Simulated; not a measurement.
6 insulators and semiconductors (one withheld from the table), relaxed with r2SCAN and computed in a PAW code, in order of their electronic dielectric constant. Computed values for non-magnetic cells; some structures come from databases, others from prototypes and may be hypothetical.

| solid | mean ε∞, r2SCAN | gap, r2SCAN (eV) | gap, HSE06 (eV) | gap, PBE0 (eV) | PBE0 − HSE06 (eV) |
| --- | --- | --- | --- | --- | --- |
| KBr (zincblende) | 2.0 | 4.84 | 5.39 | 6.12 | +0.73 |
| Al2O3 (C2/c) | 2.6 | 5.43 | 6.54 | 7.29 | +0.75 |
| K2Te (Fm-3m) | 3.2 | 2.59 | 2.94 | 3.60 | +0.66 |
| MgZnO2 (ordering on rocksalt) | 3.7 | 3.38 | 4.47 | 5.19 | +0.72 |
| TiO2 (rutile sites, P4_2/mnm) | 7.0 | 2.22 | 3.38 | 4.14 | +0.76 |

Task: K2TiF6 (P-3m1) has a = 5.700 Å, c = 4.604 Å and an r2SCAN gap of 5.47 eV. Estimate its row.

Result:
```csv
solid,"mean ε∞, r2SCAN","gap, r2SCAN (eV)","gap, HSE06 (eV)","gap, PBE0 (eV)",PBE0 − HSE06 (eV)
K2TiF6 (P-3m1),2.2,5.47,7.14,7.94,+0.80
```

HSE06 opens the r2SCAN gap by 0.34 to 1.67 eV; the correlation with 1/ε∞ is -0.05, and six solids can't settle a trend.

Spin-orbit coupling is left out, which matters wherever the heavy atoms make up the band edges.

The meshes of the hybrids are coarse, so their gaps aren't converged to the digits shown.

For a response run the program warns that the ground state's bands aren't all converged, so ε∞ carries an extra error.

Run times: 45 timed runs behind this (inputs of 2 to 10 atoms) needed 3.2 s to 5.6 min of wall time each (median 32 s), on 2 to 4 threads of various AMD EPYC, Arm Neoverse and Intel Xeon processors, plus one NVIDIA H100 GPU for 3 of the runs. The hosts were shared, and the program was a development build.
